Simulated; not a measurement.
# CdO (P6_3mc): a series of runs, part 2 of 2

The steps go on from the part before.

### Step 4. Density of states, PBE

Input file input.yaml:

```yaml
crystal:
  lattice:
    - [3.6438946123, 0.0, 0.0]
    - [-1.8219473062, 3.155705303, 0.0]
    - [0.0, 0.0, 5.72849411]
  atoms:
    - { symbol: Cd, position: [0.3333333333, 0.6666666667, 0.99866152] }
    - { symbol: Cd, position: [0.6666666667, 0.3333333333, 0.49866152] }
    - { symbol: O, position: [0.3333333333, 0.6666666667, 0.38623848] }
    - { symbol: O, position: [0.6666666667, 0.3333333333, 0.88623848] }
kpoints:
  mp_grid: { grid: [8, 8, 5] }
scf:
  occupations: { method: fermi_dirac, width: 0.05 }
hamiltonian:
  xc: pbe
  pseudopotentials: { kind: all_electron, datasets: crystal }
output:
  forces: true
  stress: true
  eigenvalues: true
  dos: { projected: false, de: 0.1, e_range: [-20, 6] }
  elf: true
  volumetric_format: npy
```

Potentials or basis: all-electron PAW datasets made for the crystal.

Launch:

```console
$ dft run input.yaml --threads 2 --pin off --max-ram 6144MiB --backend cpu --events-out ev --progress --plain --runs-dir out
```

Standard output:

```text
Warning: RAYON_NUM_THREADS=2 ignored (pool sized by the plan → 2); use --threads N
hamiltonian.pseudopotentials.datasets: crystal makes datasets for this crystal and solves the spheres of its atoms anew in each pass: cutoff 380.0 eV, the density's 1520.0 eV; for an error of 0.50 meV an atom under PBE, 2.0 meV for the cell; an energy difference from a run of another recipe may be off by several times the error for the cell, under r2SCAN by more, where some 0.1 meV an atom stays at smaller errors; O in spheres of 0.995 Å, 6 of its electrons in bands; Cd in spheres of 1.196 Å, 12 of its electrons in bands, 8 on its site; only band paths and densities of states list, in semicore columns, the levels of the semicore shells that are solved separately: 4s of Cd, 4p of Cd
Engine: dft, aarch64-unknown-linux-gnu
Pseudopotentials: kind: all_electron
Pseudopotential: Cd, paw, valence charge 20, recommended cutoff 380 eV (normal), crystal/all_electron/pbe/scalar/gaussian/Cd, Koelling and Harmon's equation, gaussian nucleus
Pseudopotential: O, paw, valence charge 6, recommended cutoff 380 eV (normal), crystal/all_electron/pbe/scalar/gaussian/O, Koelling and Harmon's equation, gaussian nucleus
Functional definition: PBE
  parameter kappa = 0.804
  parameter beta = 0.06672455060314922
  exchange = pbe_x(kappa = kappa, mu = beta*pi^2/3)
  correlation = pbe_c(beta = beta)
Crystal: 4 atoms, lattice volume = 65.872 Å³
Basis set: ecut = 380 eV, 1093 PW (Γ), exchange–correlation on 48×48×80 points (8 copies of the dense FFT grid, shifted against one another)
Bands: 22, of which v1, the nominal top of the filled ones, is band 18 counted from 1 (17 counted from 0)
Symmetry: 12 space group operations
Space group: P63mc (ITA 186), of the structure as read, at distance tolerance 4.0e-5 Å
k-points: 30 of 320 (time reversal used)
Non-local potential: Cd, projectors of the file, l = 0: 1, l = 1: 1, l = 2: 2
Non-local potential: O, projectors of the file, l = 0: 1, l = 1: 2
[... 37 lines left out ...]
  E_nonlocal   = 558.524101
  E_hartree    = 3409.244291
  E_xc         = -294.062176
  E_vxc        = -340.227005  (∫ρ·V_xc dr)
  E_paw        = -312506.933678  (= ΣΔE_a)
  E_vpaw       = -13370.699471  (= ΣTr[D̂ρ^β])
  E_ewald      = -6194.743158
  E_smearing   = -0.001242  (= −TS)
  E_closure    = 12846.051239  (closes the sum)
  Σ components = -308566.725366   (vs F -308566.725366, Δ=0.00e0)
  The terms above E_closure are by the made datasets' own strengths, without shells solved beside the bands.
--- Forces (eV/Å), atoms counted from 1 ---
  atom   1  Cd     0.00000000    -0.00000000    -0.00720006
  atom   2  Cd     0.00000000     0.00000000    -0.00720006
  atom   3  O      0.00000000     0.00000000     0.00721324
  atom   4  O     -0.00000000    -0.00000000     0.00721324
  max |Σ_I F_I| component: 2.64e-5 eV/Å
--- Stress (GPa, compression-positive) ---
        2.624938       0.000000       0.000000
        0.000000       2.624938      -0.000000
        0.000000       0.000000       2.559379
  P = ⅓ Tr σ = 2.6031 GPa (26.031 kbar)
  It holds what live shells' own plane waves past their cutoff add
--- Band table (eV; the first three rows and the last of 30) ---
  k-point 0: bands = ["-7.3309", "-7.0429", "2.5147", "2.5147", "2.6024", "2.6730", "2.6730", "3.2600", "3.2600", "3.5103", "3.5103", "3.6759", "5.5723", "8.8516", "8.8516", "9.2799", "9.4002", "9.4850", "9.4850", "13.5305"]
  k-point 1: bands = ["-7.3011", "-7.0678", "2.5201", "2.5201", "2.6144", "2.6481", "2.6481", "3.2934", "3.2934", "3.3784", "3.4961", "3.4961", "6.0329", "8.5339", "8.9133", "8.9133", "9.4261", "9.4261", "10.2583", "13.1517"]
  k-point 2: bands = ["-7.2252", "-7.1359", "2.5444", "2.5444", "2.5933", "2.5933", "2.7000", "2.9513", "3.3710", "3.3710", "3.4485", "3.4485", "6.8971", "7.7513", "9.0738", "9.0738", "9.2699", "9.2699", "11.2793", "12.3008"]
  k-point 29: bands = ["-6.9989", "-6.9876", "2.7460", "2.8076", "2.8355", "3.0282", "3.2250", "3.2382", "3.3764", "3.3801", "3.8424", "3.8606", "6.0826", "6.1618", "7.1875", "7.6532", "8.4279", "8.5821", "15.3339", "15.7679"]
```

dos.tsv:

```text
# E-E_F[eV]	g_bin_mean(E)[states/eV]	N(E)	semicore_g_bin_mean(E)[states/eV]	semicore_N(E)
# format = dft-dos/2
# fermi_ev = 9.561169
# fermi_mp_grid = 8 8 5
# fermi_mp_shift = 0 0 0
# levels_not_solved_further = solved_sites
# tetrahedron_fermi_ev = 9.484992
[... 2 lines left out ...]
-20.000000	0.000000e0	0.000000e0	0.000000e0	1.600000e1
-19.900000	0.000000e0	0.000000e0	0.000000e0	1.600000e1
-19.800000	0.000000e0	0.000000e0	0.000000e0	1.600000e1
-19.700000	0.000000e0	0.000000e0	0.000000e0	1.600000e1
-19.600000	0.000000e0	0.000000e0	0.000000e0	1.600000e1
-19.500000	0.000000e0	0.000000e0	0.000000e0	1.600000e1
[... 253 lines left out ...]
5.900000	1.067579e0	3.945340e1	0.000000e0	1.600000e1
6.000000	1.117848e0	3.956048e1	0.000000e0	1.600000e1
```

It took 11 s on 2 threads of Arm Neoverse V2, shared host; peak memory 0.65 GiB.

What came out:

| Item | Value |
| --- | --- |
| Free energy | -308566.7254 eV |
| Pressure | 2.6 GPa |
| Largest force | 0.007 eV/Å |
| Band gap on the k mesh | none (metal or under the smearing width) |

Forces in eV/Å, atoms in the order of the input:
```
Cd   0.000  0.000 -0.007
Cd   0.000  0.000 -0.007
O    0.000  0.000  0.007
O    0.000  0.000  0.007
```

States per cell in windows of 1 eV (zero at the Fermi level; states under -8 eV left out):
```tsv
from (eV)	total
-8.0	0.00
-7.0	16.53
-6.0	3.47
-5.0	0.00
-4.0	2.53
-3.0	1.91
-2.0	4.01
-1.0	3.54
0.0	0.03
1.0	0.20
2.0	0.40
3.0	0.71
4.0	1.12
5.0	1.05
```

Caveat: the program warned that the printed levels may be off, so bands, gaps and densities of states are rough.
